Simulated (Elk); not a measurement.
# BaS: TB-mBJ and further runs

Aim: an all-electron ground state, then a pass on a fine mesh and the responses that follow from it, each started from the saved state. Runs: TB-mBJ in place of PBEsol (Elk); TB-mBJ, volume scaled by 0.97 (Elk); TB-mBJ, volume scaled by 1.03 (Elk); TB-mBJ with spin-orbit coupling (Elk).

Program: Elk 11.2.3 (patched build). Level of theory: DFT TB-mBJ, all-electron APW+lo, scalar-relativistic unless said. These are calculated values, not measurements.

3 further runs of the same task are left out: 3 set aside as unsound or not needed.

**Experimental background.**

Barium sulfide (BaS), rock-salt phase: experimental values

The values concern crystalline BaS in the rock-salt structure (Fm-3m), the stable form at ambient pressure. All except the X-ray emission energy are compiled in reference works and serve as general benchmarks, not as fine tests.

The cubic cell edge is 6.3875 Å at 294.15 K [5]; other compiled values are 6.384 Å [3] and 6.39 Å [4]. Thermal expansion makes the room-temperature edge larger than that of a static lattice at zero kelvin, by roughly 0.01–0.02 Å, and zero-point motion adds a smaller expansion. The compiled density is 4.25 g/cm³ [14], slightly below the value of about 4.3 g/cm³ that the cell edge implies.

The standard enthalpy of formation from the elements is −460.2 kJ/mol at 298 K [7], also compiled as −460 kJ/mol [8] and −460.0 kJ/mol [9]. The standard entropy is 78.2 ± 1.3 J/(K mol) at 298 K [1], with the same central value in a second work [2]. The molar heat capacity Cp is 49.4 J/(K mol) at 298.15 K [12].

At 2 K, the indirect gap from the valence band at Γ to the conduction band at X is 3.806 eV, and the direct gaps are 3.941 eV at X and 5.229 eV at Γ [3]. These are optical energies, probably of excitonic structures, so the corresponding quasiparticle gaps should be somewhat larger. A band gap of 3.78 eV is also compiled [11]. The excitonic absorption edge, read at the point of maximum slope, lies at approximately 4 eV [10]. Exciton binding places such an edge below the corresponding quasiparticle gap, and zero-point motion is expected to lower it further relative to a static-lattice calculation.

For the infrared-active mode, one work gives TO and LO wavenumbers of 158 and 230 cm⁻¹ [6], another 150 and 246 cm⁻¹ from infrared reflection [3]. The LO–TO splitting is thus 72 or 96 cm⁻¹. The static dielectric constant from infrared reflection is 11.3 [3].

In soft X-ray emission at the S L2,3 edge, a feature at about 147.1 ± 0.1 eV is assigned to emission involving bands derived from Ba 5p, after alignment of the measured and calculated energy scales [15]. The sample was commercial 99.7% powder, pressed on carbon tape and handled without air exposure. This is an absolute emission energy, not a depth below the valence band maximum.

Three values call for caution. A doublet splitting of 0.17 eV at the absorption edge is ascribed to the Γ exciton [10], but the edge lies near the direct gap at X, far below that at Γ, so the label is doubtful. An old cohesive energy of 226 kcal/mol, relative to neutral atoms [16], exceeds the roughly 220 kcal/mol implied by the formation enthalpy and usual atomization data. The dielectric constant of 19.27 at 1 MHz [13] is an old value, well above the later 11.3, and is unsuitable as a benchmark.

Sources

[1] a printed reference work, on thermochemical data of barium and beryllium compounds
[2] a printed reference work, on standard thermodynamic properties of inorganic substances
[3] a printed reference work, on optical properties of alkaline earth chalcogenide phosphors
[4] a printed reference work, on common cubic crystal structures and lattice constants
[5] a printed reference work, on lattice parameters of rock-salt type crystals
[6] a printed reference work, on refractive indices and optical phonon modes of crystals
[7] a printed reference work, on standard thermochemical data of inorganic substances
[8] a printed reference work, on thermodynamic functions of common elements and compounds
[9] a printed reference work, on standard thermodynamic data of inorganic compounds
[10] a printed reference work, on vacuum ultraviolet spectra of alkaline-earth sulphides
[11] a printed reference work, on electroluminescence in alkaline earth sulphide phosphors
[12] a printed reference work, on standard thermochemical properties of inorganic substances
[13] a printed reference work, on properties of refractory silicides, sulfides and tellurides
[14] a printed reference work, on physical properties of inorganic compounds
[15] "Satellite-Dominated Sulfur L2,3 X-ray Emission of Alkaline Earth Metal Sulfides" (2023, doi:10.1021/acsomega.2c07228)
[16] a printed reference work, on cohesive energies of ionic crystals

Compared below:

From a printed reference work, monograph, original work of 1988, for a bulk crystal of BaS at 2 K: band gap 3.806 eV (indirect).

The results are compared with them further down.

## 1. Starting point

The structure is cubic, space group Fm-3m (No. 225). The conventional cell has a = 6.388 Å, b = 6.388 Å, c = 6.388 Å, α = 90.00°, β = 90.00°, γ = 90.00°. Around Ba (site symmetry m-3m) lie 6 S at 3.19 Å. S (site symmetry m-3m) has 6 Ba at 3.19 Å as nearest neighbours.

Coordinates:

```
Ba S
1.0
     0.00000    3.19375    3.19375
     3.19375    0.00000    3.19375
     3.19375    3.19375    0.00000
Ba S
1 1
Direct
  0.00000 0.00000 0.00000
  0.50000 0.50000 0.50000
```

Cartesian axes are those of the input's lattice vectors. The structure goes back to a database entry.

## 2. TB-mBJ in place of PBEsol, ground state, Elk

Contents of elk.in:

```
tasks
  0

xctype
  100 208 12

rgkmax
  7.5

gmaxvr
  14.0

lmaxapw
  9

lmaxo
  7

lmaxi
  2

nrmtscf
  1.5

lradstp
  4

nempty
  5

epspot
  0.6

epsengy
  1e-07

maxscl
  120

swidth
  0.001

mixtype
  1

beta0
  0.15

sppath
  './'

avec
  0.00000000000 6.03531281052 6.03531281052
  6.03531281052 0.00000000000 6.03531281052
  6.03531281052 6.03531281052 0.00000000000

atoms
  2
  'Ba.in'
  1
  0.000000000000 0.000000000000 0.000000000000   0.000 0.000 0.000
  'S.in'
  1
  0.500000000000 0.500000000000 0.500000000000   0.000 0.000 0.000

ngridk
  6 6 6
```

The species files are Elk's own, with muffin-tin radii of S 2.2, Ba 2.8 bohr and local orbitals added for Ba f, S d.

On the command line:

```sh
OMP_NUM_THREADS=1 elk
```

Standard output:

```text
┌─────────────────────────────────┐
│ Elk code version 11.2.3 started │
└─────────────────────────────────┘

Info(readinput): the functional depends on the density's gradient
 twice the muffin-tin radial points are taken where nrmtscf is not given

┌──────────────────┐
│ Current task : 0 │
└──────────────────┘

┌──────────────────┐
│ Elk code stopped │
└──────────────────┘
```

INFO.OUT:

```text
┌─────────────────────────┐
│ Elk code version 11.2.3 │
└─────────────────────────┘

All units are atomic (Hartree, Bohr, etc.)

┌─────────────────────────────────────────────────┐
│ Ground-state run starting from atomic densities │
└─────────────────────────────────────────────────┘

Lattice vectors :
   0.000000000       6.035312811       6.035312811
   6.035312811       0.000000000       6.035312811
   6.035312811       6.035312811       0.000000000

Reciprocal lattice vectors :
 -0.5205351822      0.5205351822      0.5205351822
  0.5205351822     -0.5205351822      0.5205351822
  0.5205351822      0.5205351822     -0.5205351822

Unit cell volume      :    439.6725469
Brillouin zone volume :   0.5641703471

Muffin-tin inner radius fraction :   0.1000000000E-01

Nuclei treated as point charges

Species : 1 (Ba)
 parameters loaded from : Ba.in
 name : barium
 nuclear charge    :   -56.00000000
 electronic charge :    56.00000000
 atomic mass :    250331.8071
 muffin-tin radius :    2.800000000
 number of radial points in muffin-tin :   1049
 inner part over the whole radius :   0.9883715327E-02
 number on inner part of muffin-tin    :    757
 approximate nuclear radius :   0.9171481901E-04
 number of mesh points to nuclear radius :    396
 atomic positions (lattice), magnetic fields (Cartesian) :
  1 :   0.00000000  0.00000000  0.00000000    0.00000000  0.00000000  0.00000000

Species : 2 (S)
 parameters loaded from : S.in
 name : sulphur
 nuclear charge    :   -16.00000000
 electronic charge :    16.00000000
 atomic mass :    58450.91931
 muffin-tin radius :    2.200000000
 number of radial points in muffin-tin :    597
 inner part over the whole radius :   0.9686679826E-02
 number on inner part of muffin-tin    :    421
 approximate nuclear radius :   0.6195814986E-04
 number of mesh points to nuclear radius :    199
 atomic positions (lattice), magnetic fields (Cartesian) :
  1 :   0.50000000  0.50000000  0.50000000    0.00000000  0.00000000  0.00000000

Total number of atoms per unit cell :    2
Total muffin-tin volume :    136.5545607
 ratio of muffin-tin to unit cell volume :   0.3105824133

Spin treatment :
 spin-unpolarised

Number of Bravais lattice symmetries :   48
Number of crystal symmetries         :   48
Crystal has inversion symmetry
Real symmetric eigensolver will be used

k-point grid :      6     6     6
k-point offset :    0.000000000       0.000000000       0.000000000
k-point set is reduced with full crystal symmetry group
Total number of k-points :       16

Muffin-tin radius times maximum |G+k| :    7.500000000
 using average radius
Maximum |G+k| for APW functions       :    3.000000000
Maximum (1/2)|G+k|²                   :    4.500000000
Maximum |G| for potential and density :    14.00000000
Constant for pseudocharge density :   10
 order of it for each species :   17  17
 order of it for pair densities of each species (exact exchange by exxq0 0: 18) :   14   8
Radial integration step length :    4

G-vector grid sizes :     40    40    40
Number of G-vectors :    20275

Maximum angular momentum used for
 APW functions            :    9
 outer part of muffin-tin :    7
 inner part of muffin-tin :    2

Total nuclear charge    :   -72.00000000
Total core charge       :    46.00000000
Total valence charge    :    26.00000000
Total excess charge     :    0.000000000
Total electronic charge :    72.00000000

Effective Wigner radius, rₛ :    1.133886056

Number of empty states         :     10
Total number of valence states :     24
Total number of core states    :     46

Third-order local-orbitals added for an l without core states : T
Total number of local-orbitals :     47

Using Libxc version 7.0.0
Exchange-correlation functional :    100   208    12
 mgga_x_tb09; lda_c_pw
 gradient requirement :    6
 meta-GGA
 potential-only functional

Smearing type :    3
 Fermi-Dirac
Smearing width :   0.1000000000E-02
Effective electronic temperature (K) :    315.7750248

Mixing type :    1
 Adaptive linear mixing

Kohn-Sham potential initialised from atomic data

┌──────────────────────────────┐
│ Self-consistent loop started │
└──────────────────────────────┘

┌─────────────────┐
│ Loop number : 1 │
└─────────────────┘

Energies :
 Fermi                       :    -0.38193602930382
 sum of occupied eigenvalues :     -5451.6557601776
 electron kinetic            :      9204.5638438103
 core electron kinetic       :      8884.0650565809
 Coulomb                     :     -17608.786906499
 Coulomb potential           :     -14114.664573577
 nuclear-nuclear             :     -725.09304965581
 electron-nuclear            :     -19663.029556851
 Hartree                     :      2779.3357000082
 Madelung                    :     -10551.454619710
 xc potential                :     -541.55503041050
 exchange                    :      0.0000000000000
 correlation                 :      0.0000000000000
 electron entropic           :    -0.23046149529938E-11
 total energy                :     -8404.2230626883

Density of states at Fermi energy :   0.9995862182E-07
 (states/Hartree/unit cell)

Estimated indirect band gap :   0.2217915074
 from k-point 1 to k-point 13
Estimated direct band gap   :   0.2254280262
 at k-point 13

Charges :
 core                        :    46.00000000
 valence                     :    26.00000000
 interstitial                :    1.868549721
 muffin-tins (core leakage)
  species : 1 (Ba)
   atom 1                    :    53.84210668     (  0.6342275682E-06)
  species : 2 (S)
   atom 1                    :    16.28934359     (  0.1746410534E-04)
 total in muffin-tins        :    70.13145028
 total calculated charge     :    71.99985505
 total charge                :    72.00000000
 error                       :   0.1449468343E-03

Tran-Blaha '09 constant c :    1.427835299

[... loops left out ...]

┌──────────────────┐
│ Loop number : 20 │
└──────────────────┘

Energies :
 Fermi                       :     0.17132161050574
 sum of occupied eigenvalues :     -5243.9080086720
 electron kinetic            :      9097.7150661025
 core electron kinetic       :      8823.1724261246
 Coulomb                     :     -17412.110498293
 Coulomb potential           :     -14037.715711892
 nuclear-nuclear             :     -725.09304965581
 electron-nuclear            :     -19346.086220559
 Hartree                     :      2659.0687719215
 Madelung                    :     -10393.252642347
 xc potential                :     -303.90736288251
 exchange                    :      0.0000000000000
 correlation                 :      0.0000000000000
 electron entropic           :    -0.21816668184288E-11
 total energy                :     -8314.3954321908

Density of states at Fermi energy :   0.9995926637E-07
 (states/Hartree/unit cell)

Estimated indirect band gap :   0.1185436661
 from k-point 1 to k-point 13
Estimated direct band gap   :   0.1213956289
 at k-point 13

Charges :
 core                        :    46.00000000
 valence                     :    26.00000000
 interstitial                :    3.669248861
 muffin-tins (core leakage)
  species : 1 (Ba)
   atom 1                    :    53.70189390     (  0.4075856879E-05)
  species : 2 (S)
   atom 1                    :    14.62885724     (  0.6328279722E-04)
 total in muffin-tins        :    68.33075114
 total calculated charge     :    71.99957601
 total charge                :    72.00000000
 error                       :   0.4239946980E-03

Tran-Blaha '09 constant c :    1.260084546

┌──────────────────────────────┐
│ Self-consistent loop stopped │
└──────────────────────────────┘

Wrote STATE.OUT
```

Run time: 20 s. Hardware: 1 thread of Arm Neoverse V2, shared host; peak memory 0.08 GiB.

No table is drawn from this run.

## 3. TB-mBJ in place of PBEsol, fine mesh, Elk

Edit elk.in of step 2 so:

```diff
@@ -1,3 +1,4 @@
 tasks
-  0
+  1
+  120
 
@@ -28,3 +29,3 @@
 nempty
-  5
+  22
 
@@ -37,3 +38,3 @@
 maxscl
-  120
+  1
 
@@ -47,2 +48,8 @@
   0.15
+
+lorbcnd
+  .true.
+
+nxlo
+  3
 
@@ -66,2 +73,2 @@
 ngridk
-  6 6 6
+  12 12 12
```

On the command line:

```sh
OMP_NUM_THREADS=1 elk
```

Standard output:

```text
┌─────────────────────────────────┐
│ Elk code version 11.2.3 started │
└─────────────────────────────────┘

Info(readinput): the functional depends on the density's gradient
 twice the muffin-tin radial points are taken where nrmtscf is not given

┌──────────────────┐
│ Current task : 1 │
└──────────────────┘

┌────────────────────┐
│ Current task : 120 │
└────────────────────┘

Info(writepmat):
 momentum matrix elements written to file PMAT.OUT

┌──────────────────┐
│ Elk code stopped │
└──────────────────┘
```

INFO.OUT:

```text
┌─────────────────────────┐
│ Elk code version 11.2.3 │
└─────────────────────────┘

All units are atomic (Hartree, Bohr, etc.)

┌──────────────────────────────────────────┐
│ Ground-state run resuming from STATE.OUT │
└──────────────────────────────────────────┘

Lattice vectors :
   0.000000000       6.035312811       6.035312811
   6.035312811       0.000000000       6.035312811
   6.035312811       6.035312811       0.000000000

Reciprocal lattice vectors :
 -0.5205351822      0.5205351822      0.5205351822
  0.5205351822     -0.5205351822      0.5205351822
  0.5205351822      0.5205351822     -0.5205351822

Unit cell volume      :    439.6725469
Brillouin zone volume :   0.5641703471

Muffin-tin inner radius fraction :   0.1000000000E-01

Nuclei treated as point charges

Species : 1 (Ba)
 parameters loaded from : Ba.in
 name : barium
 nuclear charge    :   -56.00000000
 electronic charge :    56.00000000
 atomic mass :    250331.8071
 muffin-tin radius :    2.800000000
 number of radial points in muffin-tin :   1049
 inner part over the whole radius :   0.9883715327E-02
 number on inner part of muffin-tin    :    757
 approximate nuclear radius :   0.9171481901E-04
 number of mesh points to nuclear radius :    396
 atomic positions (lattice), magnetic fields (Cartesian) :
  1 :   0.00000000  0.00000000  0.00000000    0.00000000  0.00000000  0.00000000

Species : 2 (S)
 parameters loaded from : S.in
 name : sulphur
 nuclear charge    :   -16.00000000
 electronic charge :    16.00000000
 atomic mass :    58450.91931
 muffin-tin radius :    2.200000000
 number of radial points in muffin-tin :    597
 inner part over the whole radius :   0.9686679826E-02
 number on inner part of muffin-tin    :    421
 approximate nuclear radius :   0.6195814986E-04
 number of mesh points to nuclear radius :    199
 atomic positions (lattice), magnetic fields (Cartesian) :
  1 :   0.50000000  0.50000000  0.50000000    0.00000000  0.00000000  0.00000000

Total number of atoms per unit cell :    2
Total muffin-tin volume :    136.5545607
 ratio of muffin-tin to unit cell volume :   0.3105824133

Spin treatment :
 spin-unpolarised

Number of Bravais lattice symmetries :   48
Number of crystal symmetries         :   48
Crystal has inversion symmetry
Real symmetric eigensolver will be used

k-point grid :     12    12    12
k-point offset :    0.000000000       0.000000000       0.000000000
k-point set is reduced with full crystal symmetry group
Total number of k-points :       72

Muffin-tin radius times maximum |G+k| :    7.500000000
 using average radius
Maximum |G+k| for APW functions       :    3.000000000
Maximum (1/2)|G+k|²                   :    4.500000000
Maximum |G| for potential and density :    14.00000000
Constant for pseudocharge density :   10
 order of it for each species :   17  17
 order of it for pair densities of each species (exact exchange by exxq0 0: 18) :   14   8
Radial integration step length :    4

G-vector grid sizes :     40    40    40
Number of G-vectors :    20275

Maximum angular momentum used for
 APW functions            :    9
 outer part of muffin-tin :    7
 inner part of muffin-tin :    2

Total nuclear charge    :   -72.00000000
Total core charge       :    46.00000000
Total valence charge    :    26.00000000
Total excess charge     :    0.000000000
Total electronic charge :    72.00000000

Effective Wigner radius, rₛ :    1.133886056

Number of empty states         :     44
Total number of valence states :     58
Total number of core states    :     46

Conduction state local-orbitals added automatically
Third-order local-orbitals added for an l without core states : F
Total number of local-orbitals :    223

Using Libxc version 7.0.0
Exchange-correlation functional :    100   208    12
 mgga_x_tb09; lda_c_pw
 gradient requirement :    6
 meta-GGA
 potential-only functional

Smearing type :    3
 Fermi-Dirac
Smearing width :   0.1000000000E-02
Effective electronic temperature (K) :    315.7750248

Mixing type :    1
 Adaptive linear mixing

Potential read in from STATE.OUT

┌──────────────────────────────┐
│ Self-consistent loop started │
└──────────────────────────────┘

┌─────────────────┐
│ Loop number : 1 │
└─────────────────┘

Reached self-consistent loops maximum

Energies :
 Fermi                       :     0.17045065553018
 sum of occupied eigenvalues :     -5243.9080714216
 electron kinetic            :      9097.7368250158
 core electron kinetic       :      8823.1647514744
 Coulomb                     :     -17412.138714774
 Coulomb potential           :     -14037.716362631
 nuclear-nuclear             :     -725.09304965581
 electron-nuclear            :     -19346.146171422
 Hartree                     :      2659.1005063038
 Madelung                    :     -10393.280533459
 xc potential                :     -303.92853380674
 exchange                    :      0.0000000000000
 correlation                 :      0.0000000000000
 electron entropic           :    -0.21850817151453E-11
 total energy                :     -8314.4018897580

Density of states at Fermi energy :   0.1003090358E-06
 (states/Hartree/unit cell)

Estimated indirect band gap :   0.1185437352
 from k-point 1 to k-point 43
Estimated direct band gap   :   0.1213956741
 at k-point 43

Charges :
 core                        :    46.00000000
 valence                     :    26.00000000
 interstitial                :    3.669496201
 muffin-tins (core leakage)
  species : 1 (Ba)
   atom 1                    :    53.70181019     (  0.4075857561E-05)
  species : 2 (S)
   atom 1                    :    14.62869361     (  0.6328279902E-04)
 total in muffin-tins        :    68.33050380
 total calculated charge     :    71.99958775
 total charge                :    72.00000000
 error                       :   0.4122520468E-03

Tran-Blaha '09 constant c :    1.260067353

┌──────────────────────────────┐
│ Self-consistent loop stopped │
└──────────────────────────────┘
```

It took 14 s on 1 thread of Arm Neoverse V2, shared host; peak memory 0.13 GiB.

No table is drawn from this run.

## 4. TB-mBJ in place of PBEsol, optics, Elk

Edit elk.in of step 3 so:

```diff
@@ -1,4 +1,3 @@
 tasks
-  1
-  120
+  121
 
@@ -38,6 +37,6 @@
 maxscl
-  1
+  120
 
 swidth
-  0.001
+  0.005
 
@@ -54,2 +53,5 @@
   3
+
+intraband
+  .false.
 
@@ -74 +76,10 @@
   12 12 12
+
+wplot
+  125 100 0
+  0.007350 0.926083
+
+optcomp
+  1 1
+  2 2
+  3 3
```

On the command line:

```sh
OMP_NUM_THREADS=1 elk
```

Standard output:

```text
┌─────────────────────────────────┐
│ Elk code version 11.2.3 started │
└─────────────────────────────────┘

Info(readinput): the functional depends on the density's gradient
 twice the muffin-tin radial points are taken where nrmtscf is not given

┌────────────────────┐
│ Current task : 121 │
└────────────────────┘

Info(dielectric):
 dielectric tensor written to EPSILON_ij.OUT
 optical conductivity written to SIGMA_ij.OUT
 for components
  i = 1, j = 1
  i = 2, j = 2
  i = 3, j = 3

┌──────────────────┐
│ Elk code stopped │
└──────────────────┘
```

Wall time 16 s (1 thread of Arm Neoverse V2, shared host); peak memory 0.06 GiB.

No table is drawn from this run.

[end of part 1 of 3]
